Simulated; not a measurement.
## SiO₂ — electric field gradients

The cell is an entry of the Crystallography Open Database (COD; perhaps a calculated or model structure).

```yaml
crystal:
  lattice:
    - [-2.05770, 2.21005, 7.78620]
    - [2.05770, -2.21005, 7.78620]
    - [2.05770, 2.21005, -7.78620]
  atoms:
    - { symbol: Si, position: [0.56134, 0.81134, 0.75000] }
    - { symbol: Si, position: [0.93866, 0.68866, 0.25000] }
    - { symbol: Si, position: [0.81175, 0.06175, 0.75000] }
    - { symbol: Si, position: [0.68825, 0.43825, 0.25000] }
    - { symbol: O, position: [0.69644, 0.36527, 0.80753] }
    - { symbol: O, position: [0.05774, 0.88891, 0.69247] }
    - { symbol: O, position: [0.80356, 0.61109, 0.66883] }
    - { symbol: O, position: [0.44226, 0.13473, 0.83117] }
    - { symbol: O, position: [0.25000, 0.57240, 0.32240] }
    - { symbol: O, position: [0.75000, 0.92760, 0.17760] }
    - { symbol: O, position: [0.55307, 0.75000, 0.30307] }
    - { symbol: O, position: [0.94693, 0.25000, 0.19693] }
```

Sites (sets of like atoms) are named by element and the number of their first atom in this list.

Level of theory: DFT, PBE, plane waves and PAW (field gradients read without the response of the frozen cores, which leaves them typically 4 to 6 % off), scalar-relativistic, 420 eV cutoff, Γ-centred 7×7×7 k-points, Fermi–Dirac smearing 0.02 eV.

V_zz is the principal component of the electric field gradient with the largest magnitude, η = (V_xx − V_yy)/V_zz and C_Q = eQV_zz/h. Directions are in the Cartesian axes of the cell vectors above, for the atom listed; none is given where the gradient is under 0.02 or η is above 0.95.

(1) What field gradients does the calculation give at each kind of site?

Results:

(1) 

| site | first atom | first shell | V_zz (10²¹ V/m²) | η | direction of V_zz (x, y, z) |
| --- | --- | --- | --- | --- | --- |
| Si1 | 1 | 4 O at 1.63–1.65 Å | 1.15 | 0.78 | 1.00 -0.08 0.00 |
| Si3 | 3 | 4 O at 1.62–1.66 Å | 4.31 | 0.07 | 0.04 1.00 0.00 |
| O5 | 5 | 2 Si at 1.62–1.65 Å, angle 121° | 9.15 | 0.64 | 0.69 0.14 0.71 |
| O9 | 9 | 2 Si at 1.63 Å, angle 127° | 9.09 | 0.55 | 0.00 0.74 0.68 |
| O11 | 11 | 2 Si at 1.66 Å, angle 117° | 9.28 | 0.88 | 0.76 0.00 0.65 |

At O5 and O9 V_zz runs parallel to the line that joins its two neighbours (within 9°) in each case.

At this cell the principal stresses reach 6 GPa in size with PBE, which can matter for small gradients. The largest force is 0.6 eV/Å, so the atoms aren't at the calculated equilibrium and relaxing them would move these values.

Hardware: 1 thread of Intel Xeon Platinum 8259CL CPU @ 2.50GHz (Skylake/Cascade Lake) (x86_64; 8 cores open to the job, memory cap 3.0 GiB, no GPU), a shared host with a load of 0.7 a core. Wall time 61 s, CPU time 61 s, peak memory 0.59 GiB.
